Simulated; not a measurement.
The system is Te2Pd (Merenskyite).

```
CELL_PARAMETERS angstrom
4.03650 0.00000 0.00000
-2.01825 3.49571 0.00000
0.00000 0.00000 5.12620
ATOMIC_POSITIONS crystal
Te 0.66667 0.33333 0.75000
Te 0.33333 0.66667 0.25000
Pd 0.00000 0.00000 0.00000
```

```yaml
Program: an electronic-structure code
Task: relaxation of cell and atoms
Functional: PBEsol
Potentials_or_basis: all-electron LAPW, scalar-relativistic
Basis_error_allowed: 0.002 eV/atom
k_mesh: 8 × 8 × 5
Occupations: fermi-dirac, width 0.05 eV
Spin: no spin polarisation
```

At the start: volume 24.11 Å³/atom.

**Question.** How do energy, volume and symmetry change on relaxing?

**Answer.** Over 5 steps the energy falls by 18.8 meV/atom and the volume is 23.93 Å³/atom (-0.8 %); space group P-3m1 (No. 164, to 0.05 Å).

The path:
```tsv
step	energy change (eV)	largest force (eV/Å)	volume (Å³)
1	0.0000	0.7094	72.33
2	-0.0549	0.0611	72.35
3	-0.0563	0.0124	71.64
4	-0.0563	0.0016	71.78
5	-0.0564	0.0016	71.78
```

Final structure:
```
Te Pd
1.0
     4.03861    0.00000    0.00000
    -2.01931    3.49754    0.00000
     0.00000    0.00000    5.08192
Te Pd
2 1
Direct
  0.66667 0.33333 0.73358
  0.33333 0.66667 0.26642
  0.00000 0.00000 0.00000
```

Timing: the PBEsol cell relaxation behind this (3 atoms in its input) took 54 s of wall time on 2 threads of Arm Neoverse V2, with a peak memory of 0.52 GiB. Launch command: `dft run input.yaml --threads 2 --pin off --max-ram 8192MiB --backend cpu --events-out ev --progress --plain --runs-dir out`. The host was shared with other jobs. The program was a development build.
